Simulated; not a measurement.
Input and command of a calculation (plane waves; scalar-relativistic PAW potentials unless the input names others):

```yaml
crystal:
  lattice:
    - [1.816178, -2.117624, 0.0]
    - [1.816178, 2.117624, 0.0]
    - [0.0, 0.0, 3.803934]
  atoms:
    - { symbol: Ti, position: [0.5, 0.5, 0.0] }
    - { symbol: Si, position: [0.0, 0.0, 0.5] }
basis:
  ecutwfc: 420
kpoints:
  mp_grid: { grid: [1, 1, 1] }
hamiltonian:
  xc: pbe
scf:
  occupations: { method: gaussian, width: 0.15 }
  max_iter: 50
output:
  forces: true
  eigenvalues: true
  stress: true
```

```bash
dft run input.yaml --threads 1 --pin off --max-ram 2560MiB --backend cpu --events-out ev --progress --plain --runs-dir out
```

Abridged log:
```
Pseudopotentials: kind: paw
Pseudopotential: Ti, paw, valence charge 12, recommended cutoff 420 eV (normal)
Pseudopotential: Si, paw, valence charge 4, recommended cutoff 420 eV (normal)
Functional definition: PBE
Crystal: 2 atoms, lattice volume = 29.260 Å³
Basis set: ecut = 420 eV, 573 PW (Γ), exchange–correlation on 40×40×54 points (8 copies of the dense FFT grid, shifted against one another)
Bands: 12, of which v1, the nominal top of the filled ones, is band 8 counted from 1 (7 counted from 0)
Symmetry: 8 space group operations
Space group: Cmmm (ITA 65), of the structure as read, at distance tolerance 3.1e-5 Å
k-points: 1
Initial density: superposition of atomic densities (neutral atoms: chi_scale 0, normalization atom), corrected by the library's trained network
Initial wavefunctions: pseudopotential atomic-orbital guess
Functional: x = pbe(κ = 0.804, μ = 0.21951497), c = pbe(β = 0.06672455)
SCF iter   1: F=—  HF=-3138.010277 eV  |F-HF|=—  |Δ(HF+E_count)|=         —  Δρ=1.07e-1  dr2=4.96e0  ethr=1.77e-3  ⟨swp⟩=5.0  Hψ=65  notcnv=0
SCF iter   2: F=—  HF=-3136.453281 eV  |F-HF|=—  |Δ(HF+E_count)|=    1.56e0  Δρ=5.47e-2  dr2=8.14e-1  ethr=1.77e-3  ⟨swp⟩=4.0  Hψ=37  notcnv=0
SCF iter   3: F=—  HF=-3136.260994 eV  |F-HF|=—  |Δ(HF+E_count)|=   1.92e-1  Δρ=2.59e-2  dr2=1.38e-1  ethr=1.77e-3  ⟨swp⟩=3.0  Hψ=32  notcnv=0
SCF iter   4: F=—  HF=-3136.240864 eV  |F-HF|=—  |Δ(HF+E_count)|=   2.01e-2  Δρ=1.08e-2  dr2=1.77e-2  ethr=8.62e-4  ⟨swp⟩=2.0  Hψ=18  notcnv=0
SCF iter   5: F=—  HF=-3136.240777 eV  |F-HF|=—  |Δ(HF+E_count)|=   8.72e-5  Δρ=2.59e-3  dr2=1.07e-3  ethr=1.11e-4  ⟨swp⟩=3.0  Hψ=16  notcnv=0
SCF iter   6: F=—  HF=-3136.240771 eV  |F-HF|=—  |Δ(HF+E_count)|=   5.51e-6  Δρ=3.07e-4  dr2=1.48e-5  ethr=6.69e-6  ⟨swp⟩=2.0  Hψ=15  notcnv=0
SCF iter   7: F=—  HF=-3136.240771 eV  |F-HF|=—  |Δ(HF+E_count)|=   5.79e-7  Δρ=1.90e-5  dr2=4.74e-8  ethr=6.25e-10  ⟨swp⟩=6.0  Hψ=77  notcnv=0
SCF iter   8: F=-3136.240771 eV  HF=-3136.240771 eV  |F-HF|=4.05e-11  |Δ(HF+E_count)|=   1.11e-8  Δρ=1.06e-6  dr2=1.33e-10  ethr=2.97e-10  ⟨swp⟩=2.0  Hψ=37  notcnv=0
SCF 1 converged in 8 iterations: F = -3136.240771 eV  dr2 = 1.33e-10
SCF converged after 8 iterations
Free energy (F): -3136.240771 eV
Harris-Foulkes:  -3136.240771 eV  (|F-HF|=4.05e-11)
Internal energy: -3136.240771 eV  (E = F + TS)
E sigma→0 (E₀):  -3136.240771 eV
Fermi energy:    15.183353 eV
--- Forces (eV/Å), atoms counted from 1 ---
  atom   1  Ti     0.00000000     0.00000000     0.00000000
  atom   2  Si     0.00000000     0.00000000     0.00000000
--- Stress (GPa, compression-positive) ---
      -31.354180       0.000000       0.000000
        0.000000    -106.058807       0.000000
        0.000000       0.000000     105.330444
  P = ⅓ Tr σ = -10.6942 GPa (-106.942 kbar)
```

Task: What should be changed?

Result: The fault is one k-point for a small cell (kpoints.mp_grid.grid: [20, 20, 14] → [1, 1, 1], the first being the value of the sound run). Setting it back cures it. The run converged all the same, with an energy at zero smearing 149 meV/atom above the reference's, pressure -10.69 GPa, largest force 0.000 eV/Å, gap on the mesh 2.56 eV, so convergence alone doesn't show that an input is right. A reference run from the same start on usual settings converged with pressure 0.04 GPa, largest force 0.000 eV/Å, no gap on the mesh.

It took 0.44 s on 1 thread of Arm Neoverse V1, on a shared host, peak memory 0.24 GiB.